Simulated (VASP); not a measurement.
# HfO2 (Fm-3m) in VASP: a series of runs

The runs below take HfO2 through single point, relaxation of cell and atoms, with PBE+D4.

Everything below comes from runs of VASP 6.6.1. Logs are shortened: lines on timing, memory, paths and dates and some standing lists are left out, and cuts for length are marked.

### 1 Starting point

The structure is cubic, space group Fm-3m (No. 225). The conventional cell has a = 5.075 Å, b = 5.075 Å, c = 5.075 Å, α = 90.00°, β = 90.00°, γ = 90.00°. Around Hf (site symmetry m-3m) lie 8 O at 2.20 Å. O (site symmetry -43m) has 4 Hf at 2.20 Å as nearest neighbours.

Measurements of this composition are mostly on another form, of space group No. 14.

### 2 Single point, PBE+D4

INCAR reads:

```
SYSTEM = HfO2
PREC     = Accurate       ! precision mode
ENCUT    = 520            ! plane-wave cutoff, eV
EDIFF    = 1E-7           ! SCF threshold, eV
ISMEAR   = 0              ! smearing method
SIGMA    = 0.01           ! smearing width, eV
LREAL    = .FALSE.        ! projectors in reciprocal space
LASPH    = .TRUE.         ! aspherical terms in the spheres
NELM     = 100            ! most SCF steps
ALGO     = Fast           ! electronic algorithm
ISIF     = 2              ! what is computed and relaxed
LWAVE    = .FALSE.        ! write WAVECAR
LCHARG   = .FALSE.        ! write CHGCAR
GGA      = PE             ! functional
IVDW     = 13             ! dispersion correction
NBANDS   = 18             ! bands
```

KPOINTS reads:

```
regular mesh
0
G
  5 5 5
  0 0 0
```

POSCAR reads:

```
HfO2
1.0
    0.0000000000      2.5373855758      2.5373855758
    2.5373855758      0.0000000000      2.5373855758
    2.5373855758      2.5373855758      0.0000000000
Hf O
1 2
Direct
    0.0000000000      0.0000000000      0.0000000000
    0.2500000000      0.2500000000      0.2500000000
    0.7500000000      0.7500000000      0.7500000000
```

Potentials or basis: VASP PAW PBE potentials, release 64 (Hf_pv, O).

On the command line:

```console
$ cat potpaw_PBE.64/Hf_pv/POTCAR potpaw_PBE.64/O/POTCAR > POTCAR
$ mpirun -np 1 vasp_std > vasp.out
```

OUTCAR:

```text
SYSTEM = HfO2
   PREC = Accurate
   ENCUT = 520
   EDIFF = 1E-7
   ISMEAR = 0
   LREAL = .FALSE.
   LASPH = .TRUE.
   NELM = 100
   ISIF = 2
   GGA = PE
   IVDW = 13

 ion  position               nearest neighbor table
   1  0.000  0.000  0.000-   3 2.20   3 2.20   3 2.20   2 2.20   3 2.20   2 2.20   2 2.20   2 2.20

   2  0.250  0.250  0.250-   1 2.20   1 2.20   1 2.20   1 2.20
   3  0.750  0.750  0.750-   1 2.20   1 2.20   1 2.20   1 2.20

  LATTYP: Found a face centered cubic cell.
 ALAT       =     5.0747711516

  Lattice vectors:

 A1 = (   0.0000000000,   2.5373855758,   2.5373855758)
 A2 = (   2.5373855758,   0.0000000000,   2.5373855758)
 A3 = (   2.5373855758,   2.5373855758,   0.0000000000)

Analysis of symmetry for initial positions (statically):
=====================================================================
 Subroutine PRICEL returns:
 Original cell was already a primitive cell.

 Routine SETGRP: Setting up the symmetry group for a
 face centered cubic supercell.

 Subroutine GETGRP returns: Found 48 space group operations
 (whereof 48 operations were pure point group operations)
 out of a pool of 48 trial point group operations.

The static configuration has the point symmetry O_h .

Analysis of symmetry for dynamics (positions and initial velocities):
=====================================================================
 Subroutine PRICEL returns:
 Original cell was already a primitive cell.

 Routine SETGRP: Setting up the symmetry group for a
 face centered cubic supercell.

 Subroutine GETGRP returns: Found 48 space group operations
 (whereof 48 operations were pure point group operations)
 out of a pool of 48 trial point group operations.

The dynamic configuration has the point symmetry O_h .

 Subroutine INISYM returns: Found 48 space group operations
 (whereof 48 operations are pure point group operations),
 and found     1 'primitive' translations

----------------------------------------------------------------------------------------

                                     Primitive cell

  volume of cell :      32.6730

  direct lattice vectors                    reciprocal lattice vectors
     0.000000000  2.537385576  2.537385576    -0.197053221  0.197053221  0.197053221
     2.537385576  0.000000000  2.537385576     0.197053221 -0.197053221  0.197053221
     2.537385576  2.537385576  0.000000000     0.197053221  0.197053221 -0.197053221

  length of vectors
     3.588405094  3.588405094  3.588405094     0.341306190  0.341306190  0.341306190

  position of ions in fractional coordinates (direct lattice)
     0.000000000  0.000000000  0.000000000
     0.250000000  0.250000000  0.250000000
     0.750000000  0.750000000  0.750000000

  ion indices of the primitive-cell ions
   primitive index   ion index
                 1           1
                 2           2
                 3           3

----------------------------------------------------------------------------------------

 KPOINTS: regular mesh

Automatic generation of k-mesh.
 Grid dimensions read from file:
 generate k-points for:    5    5    5

 Generating k-lattice:

  Cartesian coordinates                     Fractional coordinates (reciprocal lattice)
    -0.039410644  0.039410644  0.039410644     0.200000000  0.000000000  0.000000000
     0.039410644 -0.039410644  0.039410644     0.000000000  0.200000000  0.000000000
     0.039410644  0.039410644 -0.039410644     0.000000000  0.000000000  0.200000000

  Length of vectors
     0.068261238  0.068261238  0.068261238

  Shift w.r.t. Gamma in fractional coordinates (k-lattice)
     0.000000000  0.000000000  0.000000000

 Subroutine IBZKPT returns following result:
 ===========================================

 Found     10 irreducible k-points:

 Following reciprocal coordinates:
            Coordinates               Weight
  0.000000  0.000000  0.000000      1.000000
  0.200000  0.000000  0.000000      8.000000
  0.400000  0.000000  0.000000      8.000000
  0.200000  0.200000  0.000000      6.000000
  0.400000  0.200000  0.000000     24.000000
 -0.400000  0.200000  0.000000     24.000000
 -0.200000  0.200000  0.000000     12.000000
  0.400000  0.400000  0.000000      6.000000
 -0.400000  0.400000  0.000000     12.000000
 -0.400000  0.400000  0.200000     24.000000
   k-points           NKPTS =     10   k-points in BZ     NKDIM =     10   number of bands    NBANDS=     18
   number of dos      NEDOS =    301   number of ions     NIONS =      3
   total plane-waves  NPLWV =  21952
   dimension x,y,z NGX =    28 NGY =   28 NGZ =   28
   dimension x,y,z NGXF=    56 NGYF=   56 NGZF=   56
   ions per type =               1   2
   NGX,Y,Z   is equivalent  to a cutoff of  12.97, 12.97, 12.97 a.u.
   NGXF,Y,Z  is equivalent  to a cutoff of  25.94, 25.94, 25.94 a.u.
 SYSTEM =  HfO2
   PREC   = accura    normal or accurate (medium, high low for compatibility)
   ISTART =      0    job   : 0-new  1-cont  2-samecut
   ICHARG =      2    charge: 1-file 2-atom 10-const
   ISPIN  =      1    spin polarized calculation?
   LNONCOLLINEAR =      F non collinear calculations
   LSORBIT =      F    spin-orbit coupling
   LASPH  =      T    aspherical Exc in radial PAW
   ENCUT  =  520.0 eV  38.22 Ry    6.18 a.u.   6.67  6.67  6.67*2*pi/ulx,y,z
   NELM   =    100;   NELMIN=  2; NELMDL= -5     # of ELM steps
   EDIFF  = 0.1E-06   stopping-criterion for ELM
   LREAL  =      F    real-space projection
   EDIFFG = 0.1E-05   stopping-criterion for IOM
   NSW    =      0    number of steps for IOM
   IBRION =     -1    ionic relax: 0-MD 1-quasi-New 2-CG
   NFREE  =      0    steps in history (QN), initial steepest desc. (CG)
   ISIF   =      2    stress and relaxation
   ISYM   =      2    0-nonsym 1-usesym 2-fastsym
   POTIM  = 0.5000    time-step for ionic-motion
   TEBEG  =    0.0;   TEEND  =   0.0 temperature during run
   PSTRESS=    0.0 pullay stress
   NELECT =      22.0000    total number of electrons
   NUPDOWN=      -1.0000    fix difference up-down
   EMIN   =  10.00;   EMAX   =-10.00  energy-range for DOS
   EFERMI =   0.00;   METHOD = LEGACY
   ISMEAR =     0;   SIGMA  =   0.01  broadening in eV -4-tet -1-fermi 0-gaus
   EFERMI_NEDOS =   21; number of points for ismear=-14 and -15
   IALGO  =     68    algorithm
   IMIX   =      4    mixing-type and parameters
     AMIX     =   0.40;   BMIX     =  1.00
     AMIX_MAG =   1.60;   BMIX_MAG =  1.00
  volume/ion in A,a.u.               =      10.89        73.50
  Fermi-wavevector in a.u.,A,eV,Ry     =   1.434892  2.711553 28.013246  2.058915
  Thomas-Fermi vector in A             =   2.554251
   LORBIT       =      0    0 simple, 1 ext, 2 COOP (PROOUT), +10 PAW based schemes
   GGA     = PE    functional components
   LHFCALC =     F    Hartree Fock is set to
   AEXX    =    0.0000 exact exchange contribution
   IVDW    =    13    specifies the selected vdW correction
   LEPSILON=     F    determine dielectric tensor
   LRPA    =     F    only Hartree local field effects (RPA)
 non-spin polarized calculation
 RMM-DIIS sequential band-by-band and
 Gauss-broadening in eV      SIGMA  =   0.01
  energy-cutoff  :      520.00
  volume of cell :       32.67
 maximum number of plane-waves:       893
   NGX = 13   NGY = 13   NGZ = 13

 number of electron      21.9999991 magnetization

 Free energy of the ion-electron system (eV)
  ---------------------------------------------------
  ext. energy  EPLUGINS =         0.00000000
  ---------------------------------------------------
  free energy    TOTEN  =       -30.24825937 eV

  energy without entropy =      -30.24825937  energy(sigma->0) =      -30.24825937

 E-fermi :   4.1501     XC(G=0): -11.8234

 val. band max:        4.0579815627   @ k =  -0.4000   0.4000   0.0000
 cond. band min:       8.1290543854   @ k =   0.0000   0.0000   0.0000
 fundamental gap:      4.0710728228
 Fermi energy:         4.1500832886

 k-point     1 :       0.0000    0.0000    0.0000
  band No.  band energies     occupation
      1     -25.4450      2.00000
      2     -25.4450      2.00000
      3     -25.4450      2.00000
      4     -14.4597      2.00000
      5     -11.4406      2.00000
      6      -1.0700      2.00000
[... 10 lines left out ...]
     17      14.6417      0.00000
     18      18.4371      0.00000

 k-point     2 :       0.2000    0.0000    0.0000
  band No.  band energies     occupation
      1     -25.5995      2.00000
      2     -25.4620      2.00000
      3     -25.4620      2.00000
      4     -13.9742      2.00000
      5     -11.8131      2.00000
      6      -0.7124      2.00000
[... 10 lines left out ...]
     17      14.0856      0.00000
     18      17.3170      0.00000

 k-point     3 :       0.4000    0.0000    0.0000
  band No.  band energies     occupation
      1     -25.8331      2.00000
      2     -25.4894      2.00000
      3     -25.4894      2.00000
      4     -13.2968      2.00000
      5     -12.1529      2.00000
      6      -0.1286      2.00000
[... 10 lines left out ...]
     17      13.6892      0.00000
     18      16.4938      0.00000

 k-point     4 :       0.2000    0.2000    0.0000
  band No.  band energies     occupation
      1     -25.6113      2.00000
      2     -25.4872      2.00000
      3     -25.4872      2.00000
      4     -13.7868      2.00000
      5     -11.9458      2.00000
      6      -0.6396      2.00000
[... 81 lines left out ...]
      4     -12.6166      2.00000
      5     -12.5531      2.00000
      6      -1.7594      2.00000
[... 10 lines left out ...]
     17      15.2302      0.00000
     18      18.6527      0.00000

 k-point     9 :      -0.4000    0.4000    0.0000
  band No.  band energies     occupation
      1     -25.8369      2.00000
      2     -25.6397      2.00000
      3     -25.5509      2.00000
      4     -12.6655      2.00000
      5     -12.3739      2.00000
      6      -1.7607      2.00000
[... 10 lines left out ...]
     17      17.2774      0.00000
     18      18.4644      0.00000

 k-point    10 :      -0.4000    0.4000    0.2000
  band No.  band energies     occupation
      1     -25.7818      2.00000
      2     -25.6648      2.00000
      3     -25.5477      2.00000
      4     -12.5957      2.00000
      5     -12.5198      2.00000
      6      -1.0054      2.00000
[... 10 lines left out ...]
     17      16.1734      0.00000
     18      18.0035      0.00000

------------------------ aborting loop because EDIFF is reached ----------------------------------------

  DFT-D4 for vdW energy calculation

  Edisp (eV):   -0.58312

  FORCE on cell =-STRESS in cart. coord.  units (eV):
  Direction    XX          YY          ZZ          XY          YZ          ZX
  --------------------------------------------------------------------------------------
  -------------------------------------------------------------------------------------
  Total      -0.75672    -0.75672    -0.75672     0.00000     0.00000     0.00000
  in kB     -37.10712   -37.10712   -37.10712     0.00000     0.00000     0.00000
  external pressure =      -37.11 kB  Pullay stress =        0.00 kB

 VOLUME and BASIS-vectors are now :
 -----------------------------------------------------------------------------
  energy-cutoff  :      520.00
  volume of cell :       32.67
      direct lattice vectors                 reciprocal lattice vectors
     0.000000000  2.537385576  2.537385576    -0.197053221  0.197053221  0.197053221
     2.537385576  0.000000000  2.537385576     0.197053221 -0.197053221  0.197053221
     2.537385576  2.537385576  0.000000000     0.197053221  0.197053221 -0.197053221

 POSITION                                       TOTAL-FORCE (eV/Angst)
 -----------------------------------------------------------------------------------
      0.00000      0.00000      0.00000         0.000000     -0.000000     -0.000000
      1.26869      1.26869      1.26869        -0.000000      0.000000      0.000000
      3.80608      3.80608      3.80608         0.000000     -0.000000     -0.000000
 -----------------------------------------------------------------------------------
    total drift:                                0.000000      0.000000      0.000000

  FREE ENERGIE OF THE ION-ELECTRON SYSTEM (eV)
  ---------------------------------------------------
  free  energy   TOTEN  =       -30.8313836517 eV

  energy  without entropy=      -30.8313836517  energy(sigma->0) =      -30.83138365
```

It took 17 s on 1 thread of Intel Xeon Platinum 8259CL at 2.50GHz (Skylake/Cascade Lake), shared host; peak memory 0.15 GiB.

Results:

* Free energy: -30.8314 eV
* Pressure: -3.7 GPa
* Band gap on the k mesh: 4.07 eV, indirect (least direct gap 4.42 eV)
* Dispersion energy per atom: -0.194 eV

Levels at points of the mesh, in eV from the valence-band top:
| k point | band 9 | band 10 | band 11 | band 12 | band 13 | band 14 |
| --- | --- | --- | --- | --- | --- | --- |
| (0.00, 0.00, 0.00) | -0.41 | -0.41 | -0.41 | 4.07 | 4.07 | 6.01 |

Caveat: the k mesh is coarse (spacing up to 0.43 Å⁻¹), so the values aren't converged; spin-orbit coupling is left out, which moves the levels of the heavy elements; an odd mesh through Γ misses points on the zone boundary, where band edges often lie.

### 3 Relaxation of cell and atoms, PBE+D4

This run uses another cell than the first one, of 11.15 Å³/atom, 1.024 times its volume.

INCAR reads:

```
ALGO     = Normal         # electronic algorithm
EDIFF    = 1E-7           # SCF threshold, eV
EDIFFG   = -0.03          # ionic threshold
ENCUT    = 600            # plane-wave cutoff, eV
GGA      = PE             # functional
IBRION   = 2              # ionic algorithm
ISIF     = 8              # what is computed and relaxed
ISMEAR   = 0              # smearing method
IVDW     = 13             # dispersion correction
LASPH    = T              # aspherical terms in the spheres
LCHARG   = F              # write CHGCAR
LREAL    = F              # projectors in reciprocal space
LWAVE    = F              # write WAVECAR
NELM     = 100            # most SCF steps
NSW      = 50             # ionic steps
PREC     = Accurate       # precision mode
SIGMA    = 0.01           # smearing width, eV
```

KPOINTS reads:

```
k-points
0
Gamma
  5 5 5
```

POSCAR reads:

```
HfO2
1.0
    0.0000000000      2.5575000000      2.5575000000
    2.5575000000      0.0000000000      2.5575000000
    2.5575000000      2.5575000000      0.0000000000
Hf O
1 2
Direct
    0.0000000000      0.0000000000      0.0000000000
    0.2500000000      0.2500000000      0.2500000000
    0.7500000000      0.7500000000      0.7500000000
```

Potentials or basis: VASP PAW PBE potentials, release 64 (Hf_pv, O).

On the command line:

```console
$ cat potpaw_PBE.64/Hf_pv/POTCAR potpaw_PBE.64/O/POTCAR > POTCAR
$ mpirun -np 1 vasp_std > vasp.out
```

Wall time 37 s (1 thread of Intel Xeon Platinum 8259CL at 2.50GHz (Skylake/Cascade Lake), shared host); peak memory 0.17 GiB.

It converged, with:

```yaml
Free_energy: -30.8456 eV
Relaxed_volume: 10.72 Å³/atom
Relaxed_cell: a = 3.570 Å, b = 3.570 Å, c = 3.570 Å, α = 60.00°, β = 60.00°, γ = 60.00°
Space_group_after_relaxing_to_0.05_Å: Fm-3m (No. 225)
Energy_gained_by_relaxing: 13.2 meV/atom
Ionic_steps: 3
Pressure_after_relaxing: -0.1 GPa
Band_gap_on_the_k_mesh: 4.11 eV, indirect (least direct gap 4.47 eV)
Dispersion_energy_per_atom: -0.198 eV
```

The path:
| step | energy change (eV) | largest force (eV/Å) | pressure (GPa) | volume (Å³) |
| --- | --- | --- | --- | --- |
| 1 | 0.0000 | 0.0000 | -9.41 | 33.46 |
| 2 | 0.0472 | 0.0000 | 16.52 | 30.39 |
| 3 | -0.0396 | 0.0000 | -0.15 | 32.17 |

Final structure:
```yaml
crystal:
  lattice:
    - [0.00000, 2.52438, 2.52438]
    - [2.52438, 0.00000, 2.52438]
    - [2.52438, 2.52438, 0.00000]
  atoms:
    - { symbol: Hf, position: [0.00000, 0.00000, 0.00000] }
    - { symbol: O, position: [0.25000, 0.25000, 0.25000] }
    - { symbol: O, position: [0.75000, 0.75000, 0.75000] }
```

Levels at points of the mesh, in eV from the valence-band top:
| k point | band 9 | band 10 | band 11 | band 12 | band 13 | band 14 |
| --- | --- | --- | --- | --- | --- | --- |
| (0.00, 0.00, 0.00) | -0.41 | -0.41 | -0.41 | 4.11 | 4.11 | 6.14 |

Caveat: the k mesh is coarse (spacing up to 0.43 Å⁻¹), so the values aren't converged; spin-orbit coupling is left out, which moves the levels of the heavy elements; an odd mesh through Γ misses points on the zone boundary, where band edges often lie. PBE gaps usually lie below the measured ones, often by a third to a half.
